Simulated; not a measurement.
## Tl2S: a ladder of calculations

Cell of run 1: a structure deposited in the COD, taken as it stands.

Space group R3:H (No. 146); a = 12.1500, c = 18.1900 Å, γ = 120.00°.

| site | Wyckoff | site symmetry | x | y | z |
| --- | --- | --- | --- | --- | --- |
| Tl1 | 9b | 1 | 0.4590 | 0.8697 | 0.5886 |
| Tl4 | 9b | 1 | 0.8018 | 0.5732 | 0.5698 |
| Tl7 | 9b | 1 | 0.1398 | 0.2386 | 0.5675 |
| Tl10 | 9b | 1 | 0.5740 | 0.7727 | 0.7713 |
| Tl13 | 9b | 1 | 0.2066 | 0.0821 | 0.4179 |
| Tl16 | 9b | 1 | 0.2045 | 0.0791 | 0.7517 |
| S19 | 3a | 3. | 0.0000 | 0.0000 | 0.0365 |
| S20 | 3a | 3. | 0.0000 | 0.0000 | 0.3078 |
| S21 | 3a | 3. | 0.0000 | 0.0000 | 0.6406 |
| S22 | 9b | 1 | 0.6692 | 0.9963 | 0.3602 |
| S25 | 9b | 1 | 0.3325 | 0.9901 | 0.6467 |

One atom of each set is listed; the run and its k-mesh use a cell of 27 atoms with edges of 9.27, 9.27, 9.27 Å.

Relaxed positions (PBE, cell held):

Tl1 (0.4585, 0.8674, 0.5897)
Tl4 (0.8027, 0.5756, 0.5695)
Tl7 (0.1412, 0.2404, 0.5661)
Tl10 (0.5766, 0.7737, 0.7727)
Tl13 (0.2044, 0.0806, 0.4175)
Tl16 (0.2014, 0.0769, 0.7517)
S19 (0.0000, 0.0000, 0.0375)
S20 (0.0000, 0.0000, 0.3060)
S21 (0.0000, 0.0000, 0.6382)
S22 (0.6685, 0.9928, 0.3597)
S25 (0.3329, 0.9914, 0.6478)

All runs are DFT with the program (plane waves and PAW, scalar-relativistic unless spin–orbit coupling is named, Γ-centred meshes, Fermi–Dirac smearing where given) in this cell.

Run 1: PBE, atoms as given; 420 eV, 3×3×3 k-points, smearing 0.02 eV.
Run 2: PBE, atoms relaxed; 420 eV, 3×3×3 k-points, smearing 0.02 eV.
Run 3: r2SCAN, at the relaxed atoms; 500 eV, 3×3×3 k-points, smearing 0.02 eV.
Run 4: PBE, gradients read without the response of the cores, at the relaxed atoms; 420 eV, 3×3×3 k-points, smearing 0.02 eV.

```tsv
run	Tl1 V_zz (η)	Tl7 V_zz (η)	Tl10 V_zz (η)	Tl13 V_zz (η)	Tl16 V_zz (η)
1	-14.61 (0.54)	13.15 (0.52)	12.24 (0.71)	-13.26 (0.65)	-11.69 (0.76)
2	-12.97 (0.48)	12.04 (0.62)	10.53 (0.77)	-11.80 (0.72)	-12.65 (0.64)
3	?	?	?	?	?
4	-12.09 (0.45)	11.00 (0.63)	9.69 (0.80)	-11.10 (0.67)	-11.76 (0.60)
```

V_zz in 10²¹ V/m²; 5 of the 11 sets of like atoms are followed.

(1) Estimate the row of run 3.

Answers

(1) Tl1: -14.21 (0.47); Tl7: 12.97 (0.69); Tl10: 11.47 (0.85); Tl13: -13.16 (0.65); Tl16: -13.94 (0.62). It lies nearest to run 2, from whose tensors on these sites it differs by 1.38 at most (largest principal value of the difference, on Tl13). Taken one at a time, the positions of the atoms (as given or relaxed) move the tensors on these sites by up to 2.26 (largest principal value of the change, on Tl1), the functional (r2SCAN with its higher cutoff) by 1.38 (Tl13), the response of the cores by 1.05 (Tl7).

Leaving out spin–orbit coupling shifts gradients on Tl by a few per cent in wide-gap crystals, and can shift them far more where the calculated gap is small or absent, as here. Leaving out spin–orbit coupling shifts gradients on Tl by a few per cent, and by more where contributions nearly cancel.

Cost: 4 timed runs behind this (inputs of 27 atoms) needed 1.8 to 4.5 min of wall time each, on one thread of Intel Xeon Platinum 8259CL (Skylake/Cascade Lake). Launch command: `dft run input.yaml --threads 1 --pin off --max-ram 3072MiB --backend cpu --events-out ev --progress --plain --runs-dir out`. The hosts were shared with other jobs. The program was a development build.
